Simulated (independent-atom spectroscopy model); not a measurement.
## Photoelectron survey of GdSn₃

Material: GdSn₃, density 8.369 g/cm³ (from a cell in the Crystallography Open Database). Peak areas are calculated for a homogeneous solid (computed cross sections, dipole angular factors, TPP-2M paths, tabulated binding energies of the elements, no chemical shifts). The TPP-2M gap parameter is set to 0, which shortens the paths if the solid is an insulator. At this photon energy non-dipole terms are ignored and TPP-2M is extrapolated. Listed are full shells bound by more than 14 eV, with kinetic energy above 150 eV and area above 1 % of the strongest (a doublet is listed only if both partners pass the cuts on binding and kinetic energy, and then whole if its stronger partner passes 1 %); Auger lines and the 2s levels of N, O and F are left out, and shallow levels are bands in real solids.

Conditions: photon energy 2984.3 eV, 60° between source and analyser.

```
binding energy (eV)  assignment  relative intensity
               20.0       Gd 5p                 4.1
               23.9    Sn 4d5/2                10.6
               24.9    Sn 4d3/2                 7.5
               36.0       Gd 5s                 1.5
               83.6       Sn 4p                32.8
              137.1       Sn 4s                11.5
              142.6       Gd 4d                30.0
              271.0    Gd 4p3/2                17.4
              286.0    Gd 4p1/2                 8.9
              378.6       Gd 4s                 7.4
              484.9    Sn 3d5/2                75.7
              493.2    Sn 3d3/2                53.2
              714.6    Sn 3p3/2               100.0
              756.5    Sn 3p1/2                51.8
              884.7       Sn 3s                42.3
             1189.6    Gd 3d5/2                76.4
             1221.9    Gd 3d3/2                53.7
             1544.0    Gd 3p3/2                46.7
             1688.0    Gd 3p1/2                21.1
             1881.0       Gd 3s                13.6
```

Q: How do the shares of the listed intensity compare with the atomic fractions?

A: Sn: 57.9 % of the intensity, 75.0 % of the atoms; Gd: 42.1 % of the intensity, 25.0 % of the atoms. Subshell cross sections and mean free paths differ from peak to peak.
